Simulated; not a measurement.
**A run on Sn that went wrong**

Someone meant to compute Sn with PBE, plane waves and PAW and wrote this input.

```yaml
crystal:
  lattice:
    - [-1.59075, 1.59075, 2.91565]
    - [1.59075, -1.59075, 2.91565]
    - [1.59075, 1.59075, -2.91565]
  atoms:
    - { symbol: Sn, position: [0.0, 0.0, 0.0] }
basis:
  ecutwfc: 130
kpoints:
  mp_grid: { grid: [18, 18, 18] }
hamiltonian:
  xc: pbe
scf:
  occupations: { method: gaussian, width: 0.1 }
  max_iter: 63
output:
  forces: true
  stress: true
  eigenvalues: true
```

Command:

```bash
dft run input.yaml --threads 1 --pin off --max-ram 2560MiB --backend cpu --events-out ev --progress --plain --runs-dir out
```

The program printed (HF is the Harris–Foulkes energy, dr2 the density residual in eV):

```text
Crystal: 1 atom, lattice volume = 29.512 Å³
Basis set: ecut = 130 eV, 97 PW (Γ), exchange–correlation on 30×30×30 points (8 copies of the dense FFT grid, shifted against one another)
Bands: 11, of which v1, the nominal top of the filled ones, is band 7 counted from 1 (6 counted from 0)
Symmetry: 16 space group operations
Space group: I4/mmm (ITA 139), of the structure as read, at distance tolerance 3.1e-5 Å
k-points: 480 of 5832
Initial density: superposition of atomic densities, corrected by the library's trained network
SCF iter   1: HF=-5956.762124 eV  Δρ=3.89e-1  dr2=2.72e1
SCF iter   2: HF=-5941.503375 eV  Δρ=1.94e-1  dr2=6.44e0
SCF iter   3: HF=-5937.308624 eV  Δρ=1.60e-2  dr2=4.32e-2
SCF iter   4: HF=-5937.282361 eV  Δρ=2.16e-3  dr2=5.93e-4
SCF iter   5: HF=-5937.282504 eV  Δρ=4.43e-4  dr2=5.87e-5
SCF iter   6: HF=-5937.282696 eV  Δρ=1.14e-4  dr2=6.66e-6
SCF iter   7: F=-5937.282694 eV  HF=-5937.282693 eV  Δρ=1.49e-5  dr2=5.00e-8
the search or the solves at the SCF's close seem to have found levels that the self-consistency loop had missed (the run counts 1). By its estimate they hold under 1e-12 electrons; where the run keeps them, the occupations were computed again with them
SCF 1 converged in 7 iterations: F = -5937.282694 eV  dr2 = 5.00e-8
SCF converged after 7 iterations
Free energy (F): -5937.282694 eV
E sigma→0 (E₀):  -5937.281342 eV
Entropy (-TS):   -0.002703 eV (-2.703 meV/atom)
Fermi energy:    9.602645 eV
--- Forces (eV/Å), atoms counted from 1 ---
  atom   1  Sn    -0.00000000    -0.00000000     0.00000000
--- Stress (GPa, compression-positive) ---
       -9.146220      -0.000000       0.000000
       -0.000000      -9.146220      -0.000000
        0.000000      -0.000000     -29.956613
  P = ⅓ Tr σ = -16.0830 GPa (-160.830 kbar)
```

**Question.** What is the cause?
A. Too few SCF iterations allowed
B. A Hubbard U on a shell that the atom lacks
C. Starting moments without spin polarisation
D. A cutoff far under the potentials' need
E. Fixed occupations on a metal

**Answer.** D. The plane waves can't represent the pseudo-wavefunctions. The cure is the recommended cutoff.

Fix (which also takes the iteration limit of the reference run):

```diff
 basis:
-  ecutwfc: 130
+  ecutwfc: 420
 scf:
-  max_iter: 63
```

The mended run converges, with a pressure of -1.63 GPa, no gap. The faulty run's energy lay 86.83 eV per atom higher.

Time of the mended run: 10 s on 1 thread of Intel(R) Xeon(R) Processor @ 2.70GHz (shared host), peak memory 0.46 GiB.

This form isn't the element's structure at ambient conditions.